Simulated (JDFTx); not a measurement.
**HgF2 under changes of volume**

One of the cells (14.169 Å³/atom); the others are scaled copies at fixed shape and fractional positions:

```
Hg F
1.0
     0.00000    2.77000    2.77000
     2.77000    0.00000    2.77000
     2.77000    2.77000    0.00000
Hg F
1 2
Direct
  0.00000 0.00000 0.00000
  0.75000 0.75000 0.75000
  0.25000 0.25000 0.25000
```

```yaml
Program: JDFTx 1.7.0 (patched build)
Functional: PBEsol
Potentials_or_basis: PseudoDojo-SR-PBEsol-0.4.1-standard with smoothed tails
Cutoff: 1143 eV
Density_cutoff: 9143 eV
k_mesh: 8 × 8 × 8
Occupations: fermi-dirac, width 0.05 eV
Spin: no spin polarisation
```

| volume (Å³/atom) | energy over the lowest point (meV/atom) | pressure (GPa) |
| --- | --- | --- |
| 13.319 | 15.98 | 6.8 |
| 13.603 | 6.31 | 4.1 |
| 13.886 | ? | ? |
| 14.169 | 0.00 | -0.4 |
| 14.453 | 2.38 | -2.3 |
| 14.736 | 7.90 | -3.9 |
| 15.019 | 16.18 | -5.4 |

Task: What does the run at 13.886 Å³/atom give?

Result: Energy over the lowest point 1.16 meV/atom; pressure 1.7 GPa.

Worked out: A Birch-Murnaghan fit of order 3 (a polynomial in V^(-2/3)) to the other rows has its minimum at 14.12 Å³/atom with B0 = V·E''(V) = 102 GPa and B' = 5.0. It gives 1.16 meV/atom at 13.886 Å³/atom, against the run's 1.16, and -dE/dV = 1.7 GPa, against 1.7.

Energies are extrapolated to zero smearing.

Time and hardware: 7 timed runs behind this (PBEsol equation of state; inputs of 3 atoms) took 58 to 68 s of wall time each (median 60 s), on one thread of Intel Xeon 6975P-C (Granite Rapids). Launch command: `jdftx -c 1 -i HgF2.in -o HgF2.out`. The hosts were shared with other jobs.
